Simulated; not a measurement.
# WO3: band gap under strain

Aim: follow the gap of WO3, database structure through these states: -4.8 % equal strain in all directions; +1.0 % strain along x alone. The table at the end shows which levels were run.

Program: an electronic-structure code. PAW datasets, plane waves. Computed at 0 K without zero-point motion; spin polarisation is off.

### 1 The system as given

The unstrained cell was relaxed with r2SCAN; in each strained cell the atoms were relaxed again with r2SCAN. Names of k-points are those of the unstrained zone, where strain can split equivalent points. First state: -4.8 % equal strain in all directions.

Space group Pm-3m (No. 221), cubic; conventional cell a = 3.613 Å, 11.79 Å³ an atom. Around W lie 6 O at 1.81 Å; around O lie 2 W at 1.81 Å.

The structure in full:

```xyz
4
Lattice="3.6127 0.0000 0.0000 0.0000 3.6127 0.0000 0.0000 0.0000 3.6127" Properties=species:S:1:pos:R:3 pbc="T T T"
W     0.0000    0.0000    0.0000
O     0.0000    0.0000    1.8063
O     0.0000    1.8063    0.0000
O     1.8063    0.0000    0.0000
```

### 2 -4.8 % equal strain in all directions: PBE

Contents of input.yaml:

```yaml
crystal:
  lattice:
    - [3.6126829884, 0.0, 0.0]
    - [0.0, 3.6126829884, 0.0]
    - [0.0, 0.0, 3.6126829884]
  atoms:
    - { symbol: W, position: [0.0, 0.0, 0.0] }
    - { symbol: O, position: [0.0, 0.0, 0.5] }
    - { symbol: O, position: [0.0, 0.5, 0.0] }
    - { symbol: O, position: [0.5, 0.0, 0.0] }
kpoints:
  mp_grid: { grid: [6, 6, 6] }
  band_path:
    path: [[0.0, 0.0, 0.0], [0.0, 0.5, 0.0], [0.5, 0.5, 0.0], [0.5, 0.5, 0.5]]
    npoints: 1
hamiltonian:
  xc: pbe
scf:
  occupations: { method: fermi_dirac, width: 0.02 }
  n_extra_bands: 5
output:
  forces: true
  stress: true
  eigenvalues: true
```

On the command line:

```
$ dft run input.yaml --threads 4 --pin off --max-ram 3686MiB --backend cpu --events-out ev --progress --plain --runs-dir out
```

Further steps of the session: -4.8 % equal strain in all directions: r2SCAN; -4.8 % equal strain in all directions: HSE06; +1.0 % strain along x alone: PBE; +1.0 % strain along x alone: r2SCAN; +1.0 % strain along x alone: HSE06.

Q: Predict the outcome of this session.

**Answer**, as computed:

Least gap in eV (negative: overlap):

```
                                state   PBE  r2SCAN  HSE06
-4.8 % equal strain in all directions  0.85    1.18   1.98
          +1.0 % strain along x alone  0.62    0.90   1.63
```

What this shows: Where both were run, the HSE06 gap lies +1.01 to +1.13 eV from PBE's, each on its own k points. In PBE the gap is least under +1.0 % strain along x alone (0.62 eV) and largest under -4.8 % equal strain in all directions (0.85 eV). Spin-orbit coupling is left out of the table, though the cell holds W (Z = 74); in an element this heavy it can shift bands and gaps by tenths of an eV.

Wall times with 4 atoms in the input: PBE single point (2 runs), 0.98 to 1.6 s each; r2SCAN single point (2 runs), 2.3 to 4.1 s each; HSE06 single point (2 runs), 18 to 26 s each. They ran on 4 threads of Arm Neoverse N1. Each time covers all that its run computed. The hosts were shared, and the program was a development build.
